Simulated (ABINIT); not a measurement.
# Cu (Fm-3m) in ABINIT: settings compared, part 2 of 2

ABINIT 10.8.3 (patched build).

## 5. Equation of state, HCTH407

Contents of run.abi:

```
# Datasets: one volume each
ndtset 7
getwfk -1
scalecart1 3*0.9795861087
scalecart2 3*0.9864848297
scalecart3 3*0.9932883884
scalecart4 3*1.0000000000
scalecart5 3*1.0066227096
scalecart6 3*1.0131594038
scalecart7 3*1.0196128224

# Pseudopotentials
pp_dirpath "./"
pseudos "Cu.GGA_PBE-JTH.xml"

# Structure
acell 4.8305009387 4.8305009387 4.8305009387
rprim
     0.0000000000     0.7071067812     0.7071067812
     0.7071067812     0.0000000000     0.7071067812
     0.7071067812     0.7071067812     0.0000000000
ntypat 1
znucl 29
natom 1
typat 1
xred
     0.0000000000     0.0000000000     0.0000000000

# Plane-wave basis
ecut 20.0
pawecutdg 40.0

# k points
kptopt 1
ngkpt 13 13 13
nshiftk 1
shiftk 0.0 0.0 0.0

# Exchange and correlation
ixc 27

# Bands and occupations
nband 14
occopt 3
tsmear 0.05 eV

# SCF cycle
nstep 100
tolvrs 1.0e-9

# Output
iomode 3
prtwf 1
prtden 0
prteig 0
prtebands 0
enunit 2
```

Potentials or basis: JTH PAW PBE v2.0.

The run is started by

```sh
$ abinit run.abi > log 2>&1
```

run.abo:

```text
.Version 10.8.3 of ABINIT
 DATASET    1 : space group Fm -3 m (#225); Bravais cF (face-center cubic)
================================================================================
 Values of the parameters that define the memory need for DATASET  1.
     intxc =       0    ionmov =       0      iscf =       7    lmnmax =      18
     lnmax =       6     mgfft =      20  mpssoang =       3    mqgrid =    3001
     natom =       1  nloc_mem =       2    nspden =       1   nspinor =       1
    nsppol =       1      nsym =      48    n1xccc =       1    ntypat =       1
    occopt =       3   xclevel =       2
       mpw =         328          nfft =        8000          nkpt =          84
 PAW method is used; the additional fine FFT grid is defined by:
   mgfftf=        30    nfftf =     27000
================================================================================
================================================================================
[... 71 lines left out ...]
 DATASET    7 : space group Fm -3 m (#225); Bravais cF (face-center cubic)
================================================================================
 Values of the parameters that define the memory need for DATASET  7.
     intxc =       0    ionmov =       0      iscf =       7    lmnmax =      18
     lnmax =       6     mgfft =      20  mpssoang =       3    mqgrid =    3001
     natom =       1  nloc_mem =       2    nspden =       1   nspinor =       1
    nsppol =       1      nsym =      48    n1xccc =       1    ntypat =       1
    occopt =       3   xclevel =       2
       mpw =         373          nfft =        8000          nkpt =          84
 PAW method is used; the additional fine FFT grid is defined by:
   mgfftf=        30    nfftf =     27000
================================================================================
================================================================================

--------------------------------------------------------------------------------
------------- Echo of variables that govern the present computation ------------
--------------------------------------------------------------------------------
 -outvars: echo values of preprocessed input variables --------
            acell      4.8305009387E+00  4.8305009387E+00  4.8305009387E+00 Bohr
              amu      6.35460000E+01
[... 132 lines left out ...]
tolerances: {tolvrs: 1.00E-09, }
...
[... 179 lines left out ...]
 getcut: wavevector=  0.0000  0.0000  0.0000  ngfft=  30  30  30
         ecut(hartree)=     40.000   => boxcut(ratio)=   2.21373

 getcut : COMMENT -
  Note that boxcut > 2.2 ; recall that boxcut=Gcut(box)/Gcut(sphere) = 2
  is sufficient for exact treatment of convolution.
  Such a large boxcut is a waste : you could raise ecut
  e.g. ecut=   49.006212 Hartrees makes boxcut=2

--------------------------------------------------------------------------------

-inwffil : will read wavefunctions from disk file runo_DS1_WFK.nc

================================================================================
[... 1095 lines left out ...]
-Cartesian components of stress tensor (GPa)         [Pressure= -9.9180E+00 GPa]
- sigma(1 1)=  9.91800420E+00  sigma(3 2)=  0.00000000E+00
- sigma(2 2)=  9.91800420E+00  sigma(3 1)=  0.00000000E+00
- sigma(3 3)=  9.91800420E+00  sigma(2 1)=  0.00000000E+00

== END DATASET(S) ==============================================================
================================================================================

 -outvars: echo values of variables after computation  --------
            acell      4.8305009387E+00  4.8305009387E+00  4.8305009387E+00 Bohr
           etotal1    -1.9868418106E+02
           etotal2    -1.9868468193E+02
           etotal3    -1.9868503352E+02
           etotal4    -1.9868519017E+02
           etotal5    -1.9868520560E+02
           etotal6    -1.9868507951E+02
           etotal7    -1.9868486361E+02
            fcart1    -0.0000000000E+00 -0.0000000000E+00 -0.0000000000E+00
            fcart2    -0.0000000000E+00 -0.0000000000E+00 -0.0000000000E+00
            fcart3    -0.0000000000E+00 -0.0000000000E+00 -0.0000000000E+00
            fcart4    -0.0000000000E+00 -0.0000000000E+00 -0.0000000000E+00
            fcart5    -0.0000000000E+00 -0.0000000000E+00 -0.0000000000E+00
            fcart6    -0.0000000000E+00 -0.0000000000E+00 -0.0000000000E+00
            fcart7    -0.0000000000E+00 -0.0000000000E+00 -0.0000000000E+00
            rprim1     0.0000000000E+00  6.9267198023E-01  6.9267198023E-01
                       6.9267198023E-01  0.0000000000E+00  6.9267198023E-01
                       6.9267198023E-01  6.9267198023E-01  0.0000000000E+00
[... 17 lines left out ...]
                       7.2097514092E-01  7.2097514092E-01  0.0000000000E+00
           strten1    -2.0566681933E-04 -2.0566681933E-04 -2.0566681933E-04
                       0.0000000000E+00  0.0000000000E+00  0.0000000000E+00
           strten2    -8.6416153384E-05 -8.6416153384E-05 -8.6416153384E-05
                       0.0000000000E+00  0.0000000000E+00  0.0000000000E+00
           strten3     1.8646259678E-05  1.8646259678E-05  1.8646259678E-05
                       0.0000000000E+00  0.0000000000E+00  0.0000000000E+00
           strten4     1.1363598667E-04  1.1363598667E-04  1.1363598667E-04
                       0.0000000000E+00  0.0000000000E+00  0.0000000000E+00
           strten5     1.9849329069E-04  1.9849329069E-04  1.9849329069E-04
                       0.0000000000E+00  0.0000000000E+00  0.0000000000E+00
           strten6     2.7291962099E-04  2.7291962099E-04  2.7291962099E-04
                       0.0000000000E+00  0.0000000000E+00  0.0000000000E+00
           strten7     3.3710611091E-04  3.3710611091E-04  3.3710611091E-04
                       0.0000000000E+00  0.0000000000E+00  0.0000000000E+00
 Calculation completed.
```

What came out:

| Property | Result |
| --- | --- |
| Equilibrium volume | 11.95 Å³/atom |
| Bulk modulus | 127 GPa |
| Pressure derivative of the bulk modulus | 5.2 (rough: it moves with the points fitted) |

Energy against volume, from the lowest point:
```
volume (Å³/atom)  energy (meV/atom)
          11.102              27.88
          11.338              14.25
          11.574               4.68
          11.810               0.42
          12.047               0.00
          12.283               3.43
          12.519               9.31
```

Caveat: the cutoff is too short for stress, so the log's stress isn't used; pressures at fixed basis lie under the slope of the energies; the PAW data sets were made with another functional, which shifts forces and pressure a little. Zero-point motion and thermal expansion aren't in these numbers.

## 6. Band structure, LDA-PZ

Contents of run.abi:

```
ndtset 2

pp_dirpath "./"
pseudos "Cu.LDA_PW-JTH.xml"

acell 3*1.0
rprim
     0.0000000000     3.4156799703     3.4156799703
     3.4156799703     0.0000000000     3.4156799703
     3.4156799703     3.4156799703     0.0000000000
ntypat 1
znucl 29
natom 1
typat 1
xred
     0.0000000000     0.0000000000     0.0000000000

ecut 20.0
pawecutdg 40.0

ixc 2

occopt 3
tsmear 0.05 eV

nstep 100

iomode 3
prtwf 0
prteig 0
prtebands 0
enunit 1
prtden1 1

kptopt1 1
ngkpt1 13 13 13
nshiftk1 1
shiftk1 0.0 0.0 0.0
nband1 14
tolvrs1 1.0e-9

iscf2 -2
getden2 1
nband2 18
nbdbuf2 2
tolwfr2 1.0e-12
kptopt2 -9
ndivsm2 5
prteig2 1
kptbounds2
     0.0000000000     0.0000000000     0.0000000000
     0.5000000000     0.0000000000     0.5000000000
     0.5000000000     0.2500000000     0.7500000000
     0.3750000000     0.3750000000     0.7500000000
     0.0000000000     0.0000000000     0.0000000000
     0.5000000000     0.5000000000     0.5000000000
     0.6250000000     0.2500000000     0.6250000000
     0.5000000000     0.2500000000     0.7500000000
     0.5000000000     0.5000000000     0.5000000000
     0.3750000000     0.3750000000     0.7500000000
```

Potentials or basis: JTH PAW LDA v2.0.

The run is started by

```sh
$ abinit run.abi > log 2>&1
```

run.abo:

```text
.Version 10.8.3 of ABINIT
 DATASET    1 : space group Fm -3 m (#225); Bravais cF (face-center cubic)
================================================================================
 Values of the parameters that define the memory need for DATASET  1.
     intxc =       0    ionmov =       0      iscf =      17    lmnmax =      18
     lnmax =       6     mgfft =      20  mpssoang =       3    mqgrid =    3001
     natom =       1  nloc_mem =       2    nspden =       1   nspinor =       1
    nsppol =       1      nsym =      48    n1xccc =       1    ntypat =       1
    occopt =       3   xclevel =       1
       mpw =         349          nfft =        8000          nkpt =          84
 PAW method is used; the additional fine FFT grid is defined by:
   mgfftf=        30    nfftf =     27000
================================================================================
================================================================================

 DATASET    2 : space group Fm -3 m (#225); Bravais cF (face-center cubic)
[... 1292 lines left out ...]
 kpt#  86, nband= 18, wtk=  1.00000, kpt=  0.3889  0.3889  0.7222 (reduced coord)
-104.80503  -62.66002  -62.64159  -62.60745    2.73663    2.94339    4.02185    4.79861
   5.24679   11.23621   11.97573   15.37477   22.52089   26.46577   37.29416   42.47602
  43.48968   46.80208
 kpt#  87, nband= 18, wtk=  1.00000, kpt=  0.3750  0.3750  0.7500 (reduced coord)
-104.80474  -62.66250  -62.64038  -62.60947    2.64499    2.87221    4.17661    4.89706
   5.27563   11.24423   12.65858   14.74356   22.01817   26.28512   35.82304   43.49210
  44.66327   47.38592

== END DATASET(S) ==============================================================
================================================================================

 -outvars: echo values of variables after computation  --------
            acell      1.0000000000E+00  1.0000000000E+00  1.0000000000E+00 Bohr
           etotal1    -1.9809611270E+02
            fcart1    -0.0000000000E+00 -0.0000000000E+00 -0.0000000000E+00
            rprim      0.0000000000E+00  3.4156799703E+00  3.4156799703E+00
                       3.4156799703E+00  0.0000000000E+00  3.4156799703E+00
                       3.4156799703E+00  3.4156799703E+00  0.0000000000E+00
           strten1     5.8473236126E-04  5.8473236126E-04  5.8473236126E-04
                       0.0000000000E+00  0.0000000000E+00  0.0000000000E+00
 Calculation completed.
```

Results:

| Quantity | Value |
| --- | --- |
| Free energy | -5390.4698 eV |
| Band gap on the k mesh | none (metal or under the smearing width) |
| Valence electrons inside the program's atomic spheres | Cu 17.37 (radii [1.0588] Å) |

Levels at the corners of the path, in eV from the Fermi level:
| point | band 7 | band 8 | band 9 | band 10 | band 11 | band 12 |
| --- | --- | --- | --- | --- | --- | --- |
| Γ | -3.21 | -3.21 | -2.36 | -2.36 | 22.77 | 25.05 |
| X | -1.80 | -1.65 | -1.65 | 1.26 | 6.93 | 12.82 |
| W | -3.72 | -2.40 | -1.65 | 5.99 | 5.99 | 8.20 |
| K | -2.94 | -2.22 | -1.85 | 4.12 | 5.54 | 7.62 |
| Γ | -3.21 | -3.21 | -2.36 | -2.36 | 22.77 | 25.05 |
| L | -3.23 | -1.79 | -1.79 | -1.21 | 3.55 | 21.22 |
| U | -2.94 | -2.22 | -1.85 | 4.12 | 5.54 | 7.62 |
| W | -3.72 | -2.40 | -1.65 | 5.99 | 5.99 | 8.20 |
| L | -3.23 | -1.79 | -1.79 | -1.21 | 3.55 | 21.22 |
| K | -2.94 | -2.22 | -1.85 | 4.12 | 5.54 | 7.62 |

Caveat: the cutoff is too short for stress, so the log's stress isn't used.

## 7. Summary

```tsv
task	level	potentials or basis	cutoff (eV)	fine-grid cutoff	gap on the mesh (eV)	pressure (GPa)
band structure	PBE	PseudoDojo NC SR PBE v0.5 standard	1252	-	none	1.4
band structure	BLYP	PseudoDojo NC SR PBE v0.4.1 standard	1252	-	none	8.4
equation of state	HCTH407	JTH PAW PBE v2.0	544	1088.46 eV	-	-
band structure	LDA-PZ	JTH PAW LDA v2.0	544	1088.46 eV	none	-
```

Alike in all rows: no spin polarisation; cell as given; k mesh 13 × 13 × 13; smearing fermi-dirac 0.05 eV.

Caveats: the potentials were made for another functional, which shifts forces and pressure (some runs); pressures at fixed basis lie under the slope of the energies (some runs); the PAW data sets were made with another functional, which shifts forces and pressure a little (some runs).

Absolute energies hang on the potentials; compare differences alone.
